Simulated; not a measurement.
Space group Fd-3m:1 (No. 227). a = 8.558 Å, b = 8.558 Å, c = 8.558 Å, α = 90.00°, β = 90.00°, γ = 90.00°
```tsv
atom	site	symmetry	x	y	z
Co	8a	-43m	0.5000	0.0000	0.5000
Rh	16d	.-3m	0.3750	0.8750	0.1250
O	32e	.3m	0.1161	0.3839	0.1161
```

Equation of state of this CoRh$_{2}$O$_{4}$ structure (not necessarily the ground state), with shape and atoms relaxed at each volume where symmetry leaves them free. The calculation used DFT PBE, scalar-relativistic, plane waves, PAW.

Plane waves to 420 eV, a k mesh through Γ of 8×8×8 on the computed 14-atom cell and Gaussian smearing (0.02 eV); collinear spin.

| V (Å³/atom) | E − E(largest V) (meV/atom) | P (GPa) | gap on mesh (eV) |
| --- | --- | --- | --- |
| 9.849 | 65.50 | 31.87 | 0.43 |
| 10.184 | 9.77 | 21.65 | 0.45 |
| 10.520 | -26.41 | 13.11 | 0.48 |
| 10.856 | -46.17 | 5.98 | 0.51 |
| 11.191 | -52.24 | 0.01 | 0.53 |
| 11.527 | -46.91 | -4.97 | 0.56 |
| 11.863 | -32.02 | -9.12 | 0.57 |
| 12.311 | 0.00 | -13.60 | 0.59 |

Q: Fit a third-order Birch–Murnaghan equation to E(V).

A: V0 = 11.19 Å³/atom, B0 = 181 GPa, B0' = 5.0.

The state reached may not be the lowest one. The program reads another magnetic order as possibly lower. Moments started parallel, and an antiferromagnetic order may lie lower.

Cost: 8 runs of about 38 core-minutes in all, on Arm Neoverse V2 (shared hosts).